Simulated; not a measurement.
# EuS under changes of volume

One of the cells (26.424 Å³/atom); the others are scaled copies at fixed shape and fractional positions:

```
Eu S
1.0
     0.00000    2.97850    2.97850
     2.97850    0.00000    2.97850
     2.97850    2.97850    0.00000
Eu S
1 1
Direct
  0.00000 0.00000 0.00000
  0.50000 0.50000 0.50000
```

- Program: an electronic-structure code
- Functional: PBE
- Potentials or basis: built-in PAW
- Cutoff: 420 eV (not typed: the program's choice for these potentials)
- k mesh: 8 × 8 × 8
- Occupations: fermi-dirac, width 0.05 eV
- Spin: collinear spin, ferromagnetic start
- Starting moments: [7.0, 0.0] μB

```csv
volume (Å³/atom),energy over the lowest point (meV/atom),pressure (GPa),moment (μB per cell)
24.838,0.00,0.4,6.96
25.367,0.41,-0.7,6.97
25.895,4.18,-1.6,6.98
26.424,10.90,-2.5,6.98
26.952,20.30,-3.3,6.99
27.481,32.12,-3.9,6.99
28.009,?,?,?
```

Problem. What does the run at 28.009 Å³/atom give?

Solution. Energy over the lowest point 46.06 meV/atom; pressure -4.6 GPa; moment 6.99 μB per cell.

Worked out: A Birch-Murnaghan fit of order 3 (a polynomial in V^(-2/3)) to the other rows has its minimum at 25.04 Å³/atom with B0 = V·E''(V) = 51 GPa and B' = 4.2. It gives 46.06 meV/atom at 28.009 Å³/atom, against the run's 46.06, and -dE/dV = -4.5 GPa, against -4.6. A straight line through the other rows of the moment, of slope 0.0114 μB per Å³/atom, extrapolates to 7.00 μB, against the run's 6.99.

Energies are extrapolated to zero smearing.

Caveats: a cell with one magnetic atom can't hold antiferromagnetic order, which such compounds often take; without U or exact exchange the f levels are misplaced, which can close gaps and shift moments and volumes.

Cost: 7 timed runs behind this (PBE single point; inputs of 2 atoms) took 4.1 to 8.4 s of wall time each (median 5.5 s), on one thread of Intel Xeon at 2.3 GHz. Launch command: `dft run input.yaml --threads 1 --pin off --max-ram 3584MiB --backend cpu --events-out ev --progress --plain --runs-dir out`. The hosts were shared, and the program was a development build.
